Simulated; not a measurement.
The system is BeSe.

```
CELL_PARAMETERS angstrom
0.00000 2.53500 2.53500
2.53500 0.00000 2.53500
2.53500 2.53500 0.00000
ATOMIC_POSITIONS crystal
Se 0.75000 0.75000 0.75000
Be 0.00000 0.00000 0.00000
```

| Item | Value |
| --- | --- |
| Program | unnamed code |
| Task | single point |
| Functional | PBE |
| Potentials or basis | built-in PAW |
| Cutoff | 420 eV (not typed: the program's choice for these potentials) |
| k mesh | 9 × 9 × 9 |
| Occupations | fermi-dirac, width 0.05 eV |
| Spin | no spin polarisation |

On this cell: pressure 5.4 GPa; largest force zero by symmetry; band gap on the k mesh 2.62 eV, indirect (least direct gap 4.69 eV).

The same run follows on a disturbed copy (atoms moved at random, drawn with an rms of 0.05 Å):

```xyz
2
Lattice="0.0000 2.5350 2.5350 2.5350 0.0000 2.5350 2.5350 2.5350 0.0000" Properties=species:S:1:pos:R:3 pbc="T T T"
Se    3.8029    3.7601    3.8308
Be   -0.0194   -0.0015   -0.0139
```

What does the disturbed cell give?

The energy moves by +7.7 meV/atom; pressure 5.5 GPa; largest force 0.486 eV/Å; band gap on the k mesh 2.38 eV, indirect (least direct gap 4.45 eV).

Forces in eV/Å, atoms in the order of the input:
```
Se  -0.121  0.327 -0.338
Be   0.121 -0.327  0.338
```

Stress tensor (GPa, compression positive):
```
 5.55  1.11 -1.07
 1.11  5.50  0.39
-1.07  0.39  5.49
```

Caveats: odd divisions of the mesh miss points on the zone boundary, where band edges often lie, so the gap on the mesh can be too wide.

A k mesh can miss the band edges.

Run times: of two timed runs behind this (PBE single point; inputs of 2 atoms), the shorter needed 0.94 s of wall time and the longer 7.1 s, on 2 threads of Arm Neoverse V1. Launch command: `dft run input.yaml --threads 2 --pin off --max-ram 5120MiB --backend cpu --events-out ev --progress --plain --runs-dir out`. The hosts were shared, so the times are rough. The program was a development build.
